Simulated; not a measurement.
ZnSe at several levels of theory

One geometry, relaxed with PBE, and single points on it; plane waves with PAW potentials, scalar-relativistic unless the row names spin-orbit coupling. No spin polarisation. Meshes are on the primitive cell of 2 atoms. Gaps are the least over mesh and band path; pressure is positive in compression. Smearing is Gaussian, 0.02 eV.

```
Zn Se
1.0
     0.00000    2.86592    2.86592
     2.86592    0.00000    2.86592
     2.86592    2.86592    0.00000
Zn Se
1 1
Cartesian
  0.0000 0.0000 0.0000
  1.4330 1.4330 1.4330
```

```csv
level,cutoff (eV),k mesh,gap (eV),pressure (GPa),rough cost with bands (core-min)
PBE,420,8×8×8,1.15,0.0,0.29
```

Question: What do r2SCAN, PBE with spin-orbit coupling, LDA give on the same cell?

Answer:
```
                       level cutoff (eV) k mesh gap (eV) pressure (GPa) rough cost with bands (core-min)
                      r2SCAN          500   8×8×8      1.72            -2.1                               0.4
PBE with spin-orbit coupling          420   8×8×8      1.03             0.0                              0.22
                         LDA          420   8×8×8      0.90            -5.1                               0.4
```

Hardware used for the timed runs behind this: one thread of Intel Xeon 6975P-C (Granite Rapids). The hosts were shared with other jobs. The program was a development build.
